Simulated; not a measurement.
ZrB: the effect of functional

Crystal: ZrB.

```
Zr B
1.0
     0.00000    2.37060    2.37060
     2.37060    0.00000    2.37060
     2.37060    2.37060    0.00000
Zr B
1 1
Direct
  0.00000 0.00000 0.00000
  0.50000 0.50000 0.50000
```

The cell isn't the ideal one: volume scaled by 1.06.

Alike in all runs:

| Quantity | Value |
| --- | --- |
| Program | unnamed code |
| Task | single point |
| Potentials or basis | all-electron LAPW, scalar-relativistic |
| Cutoff | 236 eV (chosen from the basis error) |
| Basis error allowed | 0.001 eV/atom |
| k mesh | 10 × 10 × 10 |
| Occupations | fermi-dirac, width 0.05 eV |
| Spin | no spin polarisation |

One run gave: pressure 11.0 GPa. Which functional did it use?
A. r2SCAN
B. PBEsol
C. LDA

C.

```csv
functional,pressure (GPa)
LDA,11.0
PBEsol,14.7
r2SCAN,21.1
```

Runs at the PBE level aren't shown here.

Run times: 3 timed runs behind this (inputs of 2 atoms) needed 4.6 to 6.3 s of wall time each, on one thread of Intel Xeon Platinum 8488C (Sapphire Rapids). The hosts were shared with other jobs. The program was a development build.
